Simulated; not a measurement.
Ti3In: energy from the work of forces and stress

```
Ti In
1.0
    -2.04427    2.04427    4.36737
     2.04427   -2.04427    4.36737
     2.04427    2.04427   -4.36737
Ti In
3 1
Direct
  0.75000 0.25000 0.50000
  0.25000 0.75000 0.50000
  0.50000 0.50000 0.00000
  0.00000 0.00000 0.00000
```

Method: DFT PBEsol, scalar-relativistic, plane waves, PAW.

Settings: cutoff 420 eV, Γ-centred mesh 14×14×14 on the computed 4-atom cell, Gaussian smearing of 0.10 eV; no spin polarisation.

At the start the stress (GPa, compression positive, xx yy zz yz xz xy) is -5.00 -5.00 -4.32 0.00 0.00 0.00 and all forces are under 0.005 eV/Å. Each variant moves atoms by u and then strains the cell by ε, so an atom ends at (r + u)(1 + ε); shears are tensor components, each standing twice in ε. The starting volume is 73.01 Å³.

Variant 1: strain (xx yy zz yz xz xy, %) -0.14 -0.14 -6.14 0.00 0.00 0.00. There the stress is 0.70 0.70 6.48 0.00 0.00 0.00 GPa.

Variant 2: strain (xx yy zz yz xz xy, %) 0.94 0.94 6.94 0.00 0.00 0.00. There the stress is -10.28 -10.28 -14.32 0.00 0.00 0.00 GPa.

Variant 3: strain (xx yy zz yz xz xy, %) -7.37 1.03 2.23 0.00 0.00 -2.13, moves (Å) Ti2 (0.000, 0.000, 0.084); Ti3 (0.000, 0.000, -0.086); In4 (0.000, 0.000, 0.002). There the stress is 4.79 -0.08 -2.21 0.00 0.00 4.42 GPa and the forces (eV/Å) are Ti1 (0.00, 0.00, -0.01); Ti2 (0.00, 0.00, -0.59); Ti3 (0.00, 0.00, 0.35); In4 (0.00, 0.00, 0.24).

Variant 4: strain (xx yy zz yz xz xy, %) 0.52 0.52 -5.48 0.00 0.00 0.00. There the stress is -1.73 -1.73 3.89 0.00 0.00 0.00 GPa.

Problem. Estimate each change of free energy from forces and stresses by the trapezoid rule along the path (r + tu)(1 + tε), t from 0 to 1, and compare with the computed change.

Solution. The derivative of the energy along the path is −F·u(1 + tε) for the atoms and −V σ(1 + tε)⁻¹ : ε for the cell, with F, σ and V taken at t (σ positive in compression; 1 eV/Å³ = 160.2 GPa). Averaging t = 0 and t = 1 gives, in meV per atom:
```csv
variant,work on atoms,work on cell,sum,computed
1,0.0,6.8,6.8,5.5
2,0.0,91.9,91.9,94.2
3,10.1,21.9,32.1,28.8
4,0.0,2.8,2.8,2.3
```

The rule is exact for a quadratic energy surface and overshoots a term ct³ by c/2, so the difference between the last two columns measures the net anharmonic part along the path (terms of opposite sign can cancel, and the finite basis adds a little): 2 to 24 % here.

Run times: 5 timed runs behind this (PBEsol single point; inputs of 4 atoms) took 13 to 66 s of wall time each (median 16 s), on one thread (processor not recorded). The program was a development build.
